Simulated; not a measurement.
## Na₃P: input, output and frames of a trajectory

These are results of DFT PBE, scalar-relativistic, plane waves, PAW, not measurements. Cutoff 420 eV, shifted (0.5, 0.5, 0.5 steps) 2×2×2 k-points, Fermi–Dirac smearing of 0.16 eV. The mesh is coarse. No spin polarisation.

16 atoms, starting at 1.06 times the perfect crystal's volume (space group P6_3/mmc, the cell as given, not relaxed at this level); constant energy, velocities drawn at 1800 K, fixed cell; 52 steps of 1.5 fs. The run is short and not equilibrated.

Self-consistency was reached.

Command:
```bash
dft run input.yaml --threads 4 --pin off --max-ram 5120MiB --backend cpu --events-out ev --progress --plain --runs-dir out
```

Input:
```yaml
crystal:
  lattice:
    - [-2.5388366981, -4.3973941532, 0.0]
    - [-7.6165100942, 4.3973941532, 0.0]
    - [0.0, 0.0, -8.9695339988]
  atoms:
    - { symbol: Na, position: [0.5, 0.5, 0.75] }
    - { symbol: Na, position: [0.0, 0.0, 0.75] }
    - { symbol: Na, position: [0.5, 0.5, 0.25] }
    - { symbol: Na, position: [0.0, 0.0, 0.25] }
    - { symbol: Na, position: [0.0, 0.6666666667, 0.417] }
    - { symbol: Na, position: [0.5, 0.1666666667, 0.417] }
    - { symbol: Na, position: [0.0, 0.3333333333, 0.917] }
    - { symbol: Na, position: [0.5, 0.8333333333, 0.917] }
    - { symbol: Na, position: [0.0, 0.6666666667, 0.083] }
    - { symbol: Na, position: [0.5, 0.1666666667, 0.083] }
    - { symbol: Na, position: [0.0, 0.3333333333, 0.583] }
    - { symbol: Na, position: [0.5, 0.8333333333, 0.583] }
    - { symbol: P, position: [0.0, 0.6666666667, 0.75] }
    - { symbol: P, position: [0.5, 0.1666666667, 0.75] }
    - { symbol: P, position: [0.0, 0.3333333333, 0.25] }
    - { symbol: P, position: [0.5, 0.8333333333, 0.25] }
basis:
  ecutwfc: 420
kpoints:
  mp_grid: { grid: [2, 2, 2], shift: [0.5, 0.5, 0.5] }
hamiltonian:
  xc: pbe
scf:
  occupations: { method: fermi_dirac, width: 0.1551 }
  lower_state_search: "off"
  convergence: { dr2_threshold: 1.0e-07 }
output:
  forces: true
  stress: true
md:
  timestep: 1.5
  n_steps: 52
  ensemble: nve
  temperature: 1800.0
  initial_velocities: maxwell_boltzmann
  seed: 2018
```

Output (its end):
```
...
SCF converged after 6 iterations
Free energy (F): -20864.062695 eV
Harris-Foulkes:  -20864.062695 eV  (|F-HF|=6.74e-9)
Internal energy: -20864.040383 eV  (E = F + TS)
E sigma→0 (E₀):  -20864.051539 eV
Entropy (-TS):   -0.022312 eV (-1.394 meV/atom)
Fermi energy:    3.614872 eV
--- Per-component energies (eV) ---
  E_band       = -2686.142688
  E_kinetic    = 1721.265450
  E_local      = -16774.765599  (includes V_loc(G=0)·N_el)
  E_nonlocal   = 1517.428481
  E_hartree    = 6099.101947
  E_xc         = -711.758874
  E_vxc        = -841.627675  (∫ρ·V_xc dr)
  E_paw        = -5434.288630  (= ΣΔE_a)
  E_vpaw       = -506.645718  (= ΣTr[D̂ρ^β])
  E_aug_tail   = -0.000373  (compensation charges beyond the density's cutoff)
  E_ewald      = -7281.022786
  E_smearing   = -0.022312  (= −TS)
  E_closure    = 0.000000  (closes the sum)
  Σ components = -20864.062695   (vs F -20864.062695, Δ=0.00e0)
--- Forces (eV/Å), atoms counted from 1 ---
  atom   1  Na     0.37197650     0.64323034     0.20654179
  atom   2  Na     0.01428984    -0.11987088    -0.12011984
  atom   3  Na     0.72201632    -0.10278910    -0.26154485
  atom   4  Na     0.22083338    -0.82514090    -0.05772324
  atom   5  Na     0.16824219    -0.10080757     0.47382668
  atom   6  Na    -0.24773643     0.07654670    -0.13580597
  atom   7  Na    -0.54899414    -0.69233911    -0.09705033
  atom   8  Na     0.03223641    -0.21536978    -0.11098457
  atom   9  Na     0.40966124    -0.09616307    -0.38580036
  atom  10  Na     0.32806380     0.58205438     0.34028916
  atom  11  Na    -0.18748948     0.30446403    -0.14033795
  atom  12  Na     0.15987627    -0.33228513    -0.16765469
  atom  13  P     -0.36831239    -0.05421844     0.01993050
  atom  14  P     -0.31595729     0.50078259     0.57695321
  atom  15  P      0.27340711     0.13425852    -0.14044328
  atom  16  P     -1.03209452     0.29763810    -0.00006213
  max |Σ_I F_I| component: 1.88e-5 eV/Å
--- Stress (GPa, compression-positive) ---
       -0.827826      -0.291584      -0.592292
       -0.291584       0.114936      -0.060812
       -0.592292      -0.060812      -0.283074
  P = ⅓ Tr σ = -0.3320 GPa (-3.320 kbar)
--- MD trajectory: 52 steps, t = 0.0 → 78.0 fs ---
  final state: T = 968.4 K   F+E_penalty+E_count = -20864.06269508 eV   E_kin = 1.877595 eV
  conserved energy: peak-to-peak 1.885e-3 eV (1.178e-4 eV/atom) over 78.0 fs
```

Frames along the run (Å, eV/Å; dE is the potential energy from the first frame):

```xyz
16
Lattice="-2.539 -4.397 0.000 -7.617 4.397 0.000 0.000 0.000 -8.970" Properties=species:S:1:pos:R:3:forces:R:3 pbc="T T T" time_fs=0.00 dE_eV=0.0000 T_K=1800
Na   -5.078    0.000   -6.727    0.011   -0.006    0.000
Na    0.000    0.000   -6.727    0.011   -0.006    0.000
Na   -5.078    0.000   -2.242   -0.011    0.006    0.000
Na    0.000    0.000   -2.242   -0.011    0.006    0.000
Na   -5.078    2.932   -3.740   -0.001    0.000   -0.136
Na   -2.539   -1.466   -3.740   -0.001    0.000   -0.136
Na   -2.539    1.466   -8.225    0.001    0.000   -0.136
Na   -7.617    1.466   -8.225    0.001    0.000   -0.136
Na   -5.078    2.932   -0.744   -0.001    0.000    0.136
Na   -2.539   -1.466   -0.744   -0.001    0.000    0.136
Na   -2.539    1.466   -5.229    0.001    0.000    0.136
Na   -7.617    1.466   -5.229    0.001    0.000    0.136
P    -5.078    2.932   -6.727    0.007   -0.004    0.000
P    -2.539   -1.466   -6.727    0.007   -0.004    0.000
P    -2.539    1.466   -2.242   -0.007    0.004    0.000
P    -7.617    1.466   -2.242   -0.007    0.004    0.000
16
Lattice="-2.539 -4.397 0.000 -7.617 4.397 0.000 0.000 0.000 -8.970" Properties=species:S:1:pos:R:3:forces:R:3 pbc="T T T" time_fs=6.00 dE_eV=0.1037 T_K=1746
Na   -5.110    0.046   -6.751    0.166   -0.241    0.029
Na   -0.035   -0.041   -6.689    0.177    0.102   -0.066
Na   -5.166   -0.030   -2.181    0.166    0.075   -0.070
Na   -0.066   -0.059   -2.280    0.179    0.356    0.074
Na   -5.094    2.930   -3.773    0.034   -0.046   -0.053
Na   -2.432   -1.427   -3.717   -0.201   -0.070   -0.204
Na   -2.461    1.521   -8.278   -0.095   -0.094    0.017
Na   -7.588    1.460   -8.205   -0.123    0.054   -0.158
Na   -5.138    2.973   -0.706    0.008   -0.083    0.048
Na   -2.585   -1.485   -0.756    0.082    0.030    0.125
Na   -2.523    1.423   -5.211   -0.015    0.090    0.074
Na   -7.607    1.493   -5.206   -0.023   -0.059    0.067
P    -5.055    2.857   -6.727   -0.069    0.263   -0.007
P    -2.496   -1.472   -6.784   -0.112   -0.072    0.189
P    -2.535    1.435   -2.212   -0.119    0.058   -0.121
P    -7.606    1.572   -2.264   -0.054   -0.363    0.055
16
Lattice="-2.539 -4.397 0.000 -7.617 4.397 0.000 0.000 0.000 -8.970" Properties=species:S:1:pos:R:3:forces:R:3 pbc="T T T" time_fs=12.00 dE_eV=0.4463 T_K=1570
Na   -5.140    0.088   -6.774    0.282   -0.535    0.055
Na   -0.067   -0.081   -6.653    0.345    0.228   -0.130
Na   -5.253   -0.059   -2.121    0.306    0.136   -0.140
Na   -0.129   -0.113   -2.316    0.336    0.846    0.168
Na   -5.109    2.927   -3.807    0.068   -0.084    0.025
Na   -2.329   -1.389   -3.696   -0.432   -0.154   -0.277
Na   -2.384    1.574   -8.331   -0.201   -0.196    0.202
Na   -7.562    1.455   -8.187   -0.238    0.109   -0.173
Na   -5.198    3.014   -0.666    0.007   -0.156   -0.031
Na   -2.631   -1.504   -0.765    0.179    0.076    0.082
Na   -2.508    1.382   -5.192   -0.045    0.176    0.012
Na   -7.597    1.520   -5.183   -0.042   -0.122   -0.006
P    -5.033    2.785   -6.727   -0.117    0.579   -0.014
P    -2.455   -1.478   -6.838   -0.224   -0.158    0.355
P    -2.533    1.404   -2.184   -0.220    0.115   -0.254
P    -7.596    1.674   -2.285   -0.005   -0.860    0.127
16
Lattice="-2.539 -4.397 0.000 -7.617 4.397 0.000 0.000 0.000 -8.970" Properties=species:S:1:pos:R:3:forces:R:3 pbc="T T T" time_fs=18.00 dE_eV=0.9943 T_K=1287
Na   -5.165    0.121   -6.797    0.359   -0.872    0.077
Na   -0.094   -0.118   -6.618    0.507    0.360   -0.188
Na   -5.335   -0.086   -2.063    0.413    0.188   -0.208
Na   -0.187   -0.154   -2.349    0.472    1.464    0.278
Na   -5.124    2.923   -3.840    0.103   -0.111    0.099
Na   -2.232   -1.354   -3.680   -0.697   -0.244   -0.364
Na   -2.310    1.624   -8.380   -0.315   -0.302    0.407
Na   -7.539    1.452   -8.171   -0.339    0.158   -0.179
Na   -5.258    3.052   -0.627   -0.002   -0.214   -0.100
Na   -2.673   -1.522   -0.773    0.291    0.138    0.007
Na   -2.494    1.343   -5.173   -0.085    0.254   -0.047
Na   -7.588    1.544   -5.159   -0.054   -0.190   -0.082
P    -5.013    2.720   -6.727   -0.137    0.931   -0.019
P    -2.416   -1.486   -6.888   -0.327   -0.250    0.493
P    -2.533    1.375   -2.158   -0.312    0.169   -0.392
P    -7.586    1.766   -2.305    0.123   -1.478    0.218
16
Lattice="-2.539 -4.397 0.000 -7.617 4.397 0.000 0.000 0.000 -8.970" Properties=species:S:1:pos:R:3:forces:R:3 pbc="T T T" time_fs=24.00 dE_eV=1.6376 T_K=956
Na   -5.186    0.142   -6.818    0.401   -1.187    0.094
Na   -0.114   -0.149   -6.586    0.646    0.482   -0.236
Na   -5.410   -0.111   -2.008    0.491    0.226   -0.274
Na   -0.238   -0.173   -2.378    0.595    2.049    0.394
Na   -5.137    2.918   -3.871    0.139   -0.126    0.169
Na   -2.146   -1.322   -3.669   -0.975   -0.333   -0.464
Na   -2.241    1.670   -8.424   -0.435   -0.410    0.611
Na   -7.521    1.451   -8.159   -0.419    0.195   -0.176
Na   -5.319    3.086   -0.589   -0.011   -0.255   -0.159
Na   -2.711   -1.538   -0.781    0.416    0.215   -0.090
Na   -2.481    1.308   -5.154   -0.131    0.325   -0.100
Na   -7.580    1.566   -5.136   -0.057   -0.264   -0.158
P    -4.993    2.665   -6.728   -0.138    1.259   -0.023
P    -2.381   -1.497   -6.933   -0.412   -0.329    0.602
P    -2.537    1.348   -2.137   -0.400    0.218   -0.515
P    -7.575    1.842   -2.322    0.290   -2.064    0.324
16
Lattice="-2.539 -4.397 0.000 -7.617 4.397 0.000 0.000 0.000 -8.970" Properties=species:S:1:pos:R:3:forces:R:3 pbc="T T T" time_fs=30.00 dE_eV=2.1935 T_K=670
Na   -5.200    0.145   -6.838    0.419   -1.384    0.109
Na   -0.123   -0.173   -6.558    0.741    0.574   -0.274
Na   -5.478   -0.131   -1.957    0.549    0.246   -0.332
Na   -0.280   -0.161   -2.402    0.734    2.316    0.499
Na   -5.148    2.910   -3.901    0.173   -0.130    0.238
Na   -2.074   -1.296   -3.665   -1.214   -0.414   -0.550
Na   -2.179    1.710   -8.458   -0.556   -0.515    0.780
Na   -7.510    1.453   -8.149   -0.471    0.214   -0.166
Na   -5.379    3.117   -0.554   -0.017   -0.277   -0.208
Na   -2.743   -1.550   -0.790    0.543    0.301   -0.196
Na   -2.470    1.278   -5.137   -0.180    0.386   -0.147
Na   -7.573    1.584   -5.116   -0.053   -0.339   -0.233
P    -4.976    2.624   -6.729   -0.134    1.472   -0.029
P    -2.351   -1.512   -6.971   -0.463   -0.379    0.686
P    -2.545    1.323   -2.121   -0.486    0.269   -0.599
P    -7.560    1.895   -2.336    0.413   -2.341    0.421
16
Lattice="-2.539 -4.397 0.000 -7.617 4.397 0.000 0.000 0.000 -8.970" Properties=species:S:1:pos:R:3:forces:R:3 pbc="T T T" time_fs=36.00 dE_eV=2.5084 T_K=507
Na   -5.208    0.127   -6.856    0.428   -1.380    0.126
Na   -0.122   -0.188   -6.534    0.777    0.625   -0.305
Na   -5.538   -0.149   -1.911    0.593    0.245   -0.378
Na   -0.310   -0.115   -2.418    0.911    2.092    0.565
Na   -5.156    2.901   -3.926    0.206   -0.126    0.304
Na   -2.020   -1.275   -3.669   -1.346   -0.478   -0.584
Na   -2.125    1.742   -8.481   -0.668   -0.613    0.885
Na   -7.506    1.458   -8.141   -0.489    0.212   -0.150
Na   -5.440    3.144   -0.522   -0.013   -0.282   -0.250
Na   -2.767   -1.558   -0.803    0.654    0.388   -0.290
Na   -2.461    1.254   -5.122   -0.225    0.435   -0.188
Na   -7.567    1.597   -5.100   -0.041   -0.406   -0.299
P    -4.960    2.600   -6.730   -0.143    1.492   -0.041
P    -2.325   -1.531   -7.001   -0.471   -0.384    0.751
P    -2.559    1.301   -2.113   -0.572    0.329   -0.624
P    -7.541    1.922   -2.345    0.400   -2.148    0.479
16
Lattice="-2.539 -4.397 0.000 -7.617 4.397 0.000 0.000 0.000 -8.970" Properties=species:S:1:pos:R:3:forces:R:3 pbc="T T T" time_fs=42.00 dE_eV=2.5624 T_K=479
Na   -5.209    0.089   -6.872    0.438   -1.167    0.149
Na   -0.109   -0.194   -6.514    0.749    0.625   -0.330
Na   -5.589   -0.162   -1.871    0.629    0.222   -0.408
Na   -0.327   -0.038   -2.425    1.093    1.505    0.564
Na   -5.162    2.890   -3.947    0.235   -0.119    0.367
Na   -1.987   -1.262   -3.682   -1.333   -0.511   -0.543
Na   -2.081    1.765   -8.490   -0.760   -0.699    0.905
Na   -7.509    1.466   -8.136   -0.474    0.186   -0.130
Na   -5.500    3.167   -0.494    0.006   -0.271   -0.287
Na   -2.781   -1.560   -0.819    0.730    0.466   -0.348
Na   -2.456    1.237   -5.110   -0.263    0.471   -0.221
Na   -7.561    1.603   -5.087   -0.025   -0.459   -0.349
P    -4.946    2.592   -6.731   -0.175    1.317   -0.062
P    -2.305   -1.554   -7.023   -0.439   -0.342    0.801
P    -2.579    1.283   -2.111   -0.646    0.390   -0.588
P    -7.518    1.925   -2.348    0.234   -1.617    0.481
16
Lattice="-2.539 -4.397 0.000 -7.617 4.397 0.000 0.000 0.000 -8.970" Properties=species:S:1:pos:R:3:forces:R:3 pbc="T T T" time_fs=48.00 dE_eV=2.4405 T_K=542
Na   -5.204    0.033   -6.886    0.448   -0.817    0.176
Na   -0.084   -0.190   -6.499    0.669    0.579   -0.343
Na   -5.630   -0.172   -1.837    0.662    0.177   -0.420
Na   -0.328    0.062   -2.424    1.210    0.832    0.492
Na   -5.163    2.877   -3.962    0.257   -0.111    0.425
Na   -1.974   -1.256   -3.704   -1.193   -0.495   -0.439
Na   -2.048    1.777   -8.486   -0.816   -0.763    0.837
Na   -7.519    1.478   -8.133   -0.427    0.138   -0.111
Na   -5.561    3.185   -0.470    0.042   -0.247   -0.319
Na   -2.784   -1.556   -0.841    0.753    0.528   -0.351
Na   -2.455    1.226   -5.101   -0.289    0.491   -0.245
Na   -7.556    1.603   -5.081   -0.005   -0.491   -0.376
P    -4.933    2.598   -6.733   -0.226    1.020   -0.085
P    -2.290   -1.582   -7.036   -0.381   -0.255    0.835
P    -2.606    1.269   -2.115   -0.677    0.432   -0.509
P    -7.492    1.910   -2.347   -0.027   -1.018    0.434
16
Lattice="-2.539 -4.397 0.000 -7.617 4.397 0.000 0.000 0.000 -8.970" Properties=species:S:1:pos:R:3:forces:R:3 pbc="T T T" time_fs=54.00 dE_eV=2.2386 T_K=646
Na   -5.192   -0.035   -6.898    0.456   -0.427    0.200
Na   -0.050   -0.178   -6.490    0.554    0.493   -0.340
Na   -5.662   -0.180   -1.809    0.694    0.112   -0.411
Na   -0.310    0.175   -2.416    1.202    0.268    0.373
Na   -5.161    2.862   -3.971    0.269   -0.105    0.471
Na   -1.978   -1.258   -3.731   -0.984   -0.428   -0.314
Na   -2.028    1.777   -8.469   -0.828   -0.801    0.695
Na   -7.536    1.491   -8.131   -0.354    0.071   -0.097
Na   -5.621    3.200   -0.450    0.095   -0.215   -0.345
Na   -2.775   -1.543   -0.868    0.719    0.571   -0.287
Na   -2.458    1.223   -5.096   -0.298    0.490   -0.255
Na   -7.550    1.595   -5.079    0.020   -0.499   -0.376
P    -4.923    2.616   -6.736   -0.285    0.697   -0.098
P    -2.279   -1.611   -7.040   -0.321   -0.135    0.845
P    -2.641    1.260   -2.125   -0.626    0.429   -0.414
P    -7.467    1.883   -2.340   -0.313   -0.522    0.355
16
Lattice="-2.539 -4.397 0.000 -7.617 4.397 0.000 0.000 0.000 -8.970" Properties=species:S:1:pos:R:3:forces:R:3 pbc="T T T" time_fs=60.00 dE_eV=2.0227 T_K=757
Na   -5.173   -0.110   -6.906    0.457   -0.064    0.216
Na   -0.007   -0.158   -6.485    0.422    0.374   -0.315
Na   -5.683   -0.185   -1.787    0.724    0.038   -0.385
Na   -0.275    0.292   -2.402    1.055   -0.140    0.241
Na   -5.155    2.846   -3.973    0.268   -0.103    0.501
Na   -1.998   -1.267   -3.764   -0.760   -0.319   -0.210
Na   -2.020    1.766   -8.442   -0.797   -0.810    0.502
Na   -7.557    1.505   -8.131   -0.264   -0.007   -0.090
Na   -5.679    3.212   -0.437    0.164   -0.179   -0.365
Na   -2.756   -1.521   -0.900    0.641    0.595   -0.162
Na   -2.466    1.228   -5.094   -0.291    0.469   -0.249
Na   -7.545    1.580   -5.084    0.049   -0.484   -0.349
P    -4.917    2.642   -6.741   -0.340    0.414   -0.095
P    -2.272   -1.643   -7.034   -0.279    0.008    0.827
P    -2.682    1.256   -2.140   -0.470    0.375   -0.326
P    -7.444    1.851   -2.329   -0.581   -0.169    0.259
16
Lattice="-2.539 -4.397 0.000 -7.617 4.397 0.000 0.000 0.000 -8.970" Properties=species:S:1:pos:R:3:forces:R:3 pbc="T T T" time_fs=66.00 dE_eV=1.8347 T_K=854
Na   -5.147   -0.186   -6.911    0.447    0.240    0.223
Na    0.042   -0.133   -6.486    0.285    0.228   -0.267
Na   -5.693   -0.191   -1.772    0.746   -0.033   -0.347
Na   -0.223    0.407   -2.384    0.805   -0.428    0.119
Na   -5.144    2.828   -3.968    0.253   -0.104    0.511
Na   -2.029   -1.280   -3.800   -0.554   -0.187   -0.148
Na   -2.025    1.742   -8.407   -0.732   -0.792    0.289
Na   -7.583    1.519   -8.133   -0.163   -0.087   -0.091
Na   -5.736    3.220   -0.428    0.243   -0.145   -0.378
Na   -2.727   -1.491   -0.933    0.536    0.606    0.004
Na   -2.478    1.239   -5.097   -0.268    0.429   -0.226
Na   -7.538    1.558   -5.093    0.083   -0.448   -0.301
P    -4.914    2.673   -6.746   -0.381    0.197   -0.071
P    -2.267   -1.674   -7.019   -0.265    0.167    0.776
P    -2.729    1.256   -2.159   -0.231    0.291   -0.254
P    -7.429    1.817   -2.316   -0.804    0.067    0.160
16
Lattice="-2.539 -4.397 0.000 -7.617 4.397 0.000 0.000 0.000 -8.970" Properties=species:S:1:pos:R:3:forces:R:3 pbc="T T T" time_fs=72.00 dE_eV=1.6971 T_K=925
Na   -5.115   -0.258   -6.913    0.422    0.475    0.220
Na    0.095   -0.104   -6.490    0.148    0.061   -0.199
Na   -5.692   -0.196   -1.761    0.749   -0.085   -0.303
Na   -0.160    0.515   -2.364    0.511   -0.646    0.018
Na   -5.130    2.808   -3.954    0.220   -0.104    0.502
Na   -2.068   -1.295   -3.838   -0.382   -0.050   -0.128
Na   -2.040    1.707   -8.368   -0.645   -0.753    0.083
Na   -7.612    1.532   -8.135   -0.061   -0.159   -0.099
Na   -5.788    3.227   -0.425    0.327   -0.117   -0.385
Na   -2.690   -1.451   -0.967    0.427    0.602    0.181
Na   -2.494    1.257   -5.103   -0.232    0.372   -0.189
Na   -7.531    1.529   -5.108    0.121   -0.396   -0.239
P    -4.915    2.706   -6.752   -0.394    0.045   -0.031
P    -2.266   -1.703   -6.996   -0.281    0.334    0.692
P    -2.779    1.259   -2.181    0.035    0.206   -0.194
P    -7.422    1.783   -2.301   -0.963    0.214    0.070
16
Lattice="-2.539 -4.397 0.000 -7.617 4.397 0.000 0.000 0.000 -8.970" Properties=species:S:1:pos:R:3:forces:R:3 pbc="T T T" time_fs=78.00 dE_eV=1.6132 T_K=968
Na   -5.076   -0.323   -6.912    0.372    0.643    0.207
Na    0.151   -0.074   -6.497    0.014   -0.120   -0.120
Na   -5.679   -0.203   -1.755    0.722   -0.103   -0.262
Na   -0.089    0.614   -2.345    0.221   -0.825   -0.058
Na   -5.113    2.787   -3.933    0.168   -0.101    0.474
Na   -2.113   -1.312   -3.878   -0.248    0.077   -0.136
Na   -2.065    1.660   -8.328   -0.549   -0.692   -0.097
Na   -7.641    1.543   -8.139    0.032   -0.215   -0.111
Na   -5.835    3.232   -0.428    0.410   -0.096   -0.386
Na   -2.647   -1.402   -0.998    0.328    0.582    0.340
Na   -2.514    1.280   -5.111   -0.187    0.304   -0.140
Na   -7.521    1.493   -5.125    0.160   -0.332   -0.168
P    -4.921    2.740   -6.758   -0.368   -0.054    0.020
P    -2.268   -1.729   -6.964   -0.316    0.501    0.577
P    -2.828    1.265   -2.204    0.273    0.134   -0.140
P    -7.426    1.752   -2.285   -1.032    0.298    0.000
```

Wall time of the runs with 16 atoms in the input: PBE single point, 4.4 s; PBE dynamics run, 3 min. They ran on 4 threads (processor not recorded). The times give a sense of scale, and aren't a controlled comparison. The program was a development build.
